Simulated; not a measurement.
# From the elastic tensor of BP at 15 GPa (stress–strain coefficients) to moduli and sound speeds

Method: DFT LDA, scalar-relativistic, plane waves, PAW. Settings: 420 eV plane-wave cutoff, Γ-centred 12×12×8 mesh, fixed occupations. No spin polarisation.

It takes space group P6_3mc (No. 186, hexagonal). The conventional cell has a = 3.080 Å, b = 3.080 Å, c = 5.117 Å, α = 90.00°, β = 90.00°, γ = 120.00°. B (site symmetry 3m) has 4 P at 1.89 to 1.91 Å as nearest neighbours. P (site symmetry 3m) has 4 B at 1.89 to 1.91 Å as nearest neighbours.

Other phases may be more stable at this pressure. The bands were filled as in an insulator; under compression the gap may have closed between mesh points.

Relaxed-ion constants (GPa, on the Cartesian axes of the calculation):
C11 = 509.6, C12 = 109.4, C13 = 64.0, C22 = 509.6, C23 = 64.0, C33 = 580.5, C44 = 145.5, C55 = 145.5, C66 = 200.1 GPa; the others vanish.

Density 3.301 g/cm³; 4 atoms in 42.04 Å³.

The values that follow are for a polycrystal of randomly turned grains, by Hill's mean where one number stands.

With S = C⁻¹: B_V = (C11+C22+C33+2(C12+C13+C23))/9, G_V = (C11+C22+C33−C12−C13−C23+3(C44+C55+C66))/15, 1/B_R = S11+S22+S33+2(S12+S13+S23), 15/G_R = 4(S11+S22+S33−S12−S13−S23)+3(S44+S55+S66); Hill is their mean. Then v_l = √((B+4G/3)/ρ), v_t = √(G/ρ), v_m = [(2/v_t³+1/v_l³)/3]^(−1/3) and Θ = (ħ/k_B)·v_m·(6π²n/V)^(1/3) for n atoms in the volume V; E = 9BG/(3B+G), ν = (3B−2G)/(2(3B+G)) and A^U = 5G_V/G_R + B_V/B_R − 6.

```json
{
 "Bulk modulus, Voigt / Reuss / Hill": "230.5 / 230.4 / 230.5 GPa",
 "Shear modulus, Voigt / Reuss / Hill": "189.1 / 180.7 / 184.9 GPa",
 "Young's modulus": "438 GPa",
 "Poisson ratio": "0.184",
 "Pugh ratio B/G": "1.25",
 "Universal anisotropy index": "0.23",
 "Longitudinal and transverse sound speeds": "12021 and 7484 m/s",
 "Debye temperature from the mean sound speed": "1121 K"
}
```

This wurtzite form isn't the usual stable structure of the compound at low pressure.

Cost: 1 run of about 3.9 core-minutes, on Intel Xeon Platinum 8488C (Sapphire Rapids) (shared hosts).